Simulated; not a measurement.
# SbPb under changes of volume

One of the cells (31.592 Å³/atom); the others are scaled copies at fixed shape and fractional positions:

```
Pb Sb
1.0
     0.00000    3.16124    3.16124
     3.16124    0.00000    3.16124
     3.16124    3.16124    0.00000
Pb Sb
1 1
Direct
  0.00000 0.00000 0.00000
  0.50000 0.50000 0.50000
```

The cell comes from a database or a generator and needn't be the stable form of this composition.

* Program: an electronic-structure code
* Functional: PBE
* Potentials or basis: all-electron LAPW, scalar-relativistic
* Cutoff: 208 eV (chosen from the basis error)
* Basis error allowed: 0.0005 eV/atom
* k mesh: 7 × 7 × 7
* Occupations: fermi-dirac, width 0.05 eV
* Spin: no spin polarisation

| volume (Å³/atom) | energy over the lowest point (meV/atom) | pressure (GPa) |
| --- | --- | --- |
| 29.696 | 38.87 | 4.9 |
| 30.328 | 22.34 | 3.6 |
| 30.960 | 10.69 | 2.4 |
| 31.592 | 3.40 | 1.4 |
| 32.224 | 0.00 | 0.4 |
| 32.855 | 0.07 | -0.4 |
| 33.487 | ? | ? |

Task: What does the run at 33.487 Å³/atom give?

Result: Energy over the lowest point 3.22 meV/atom; pressure -1.1 GPa.

Worked out: A Birch-Murnaghan fit of order 3 (a polynomial in V^(-2/3)) to the other rows has its minimum at 32.52 Å³/atom with B0 = V·E''(V) = 43 GPa and B' = 4.8. It gives 3.24 meV/atom at 33.487 Å³/atom, against the run's 3.22, and -dE/dV = -1.2 GPa, against -1.1.

Energies are extrapolated to zero smearing.

Time and hardware: 7 timed runs behind this (PBE single point; inputs of 2 atoms) needed 8.4 to 9.3 s of wall time each (median 8.6 s), on one thread of Arm Neoverse V1. Launch command: `dft run input.yaml --threads 1 --pin off --max-ram 3072MiB --backend cpu --events-out ev --progress --plain --runs-dir out`. The hosts were shared, and the program was a development build.
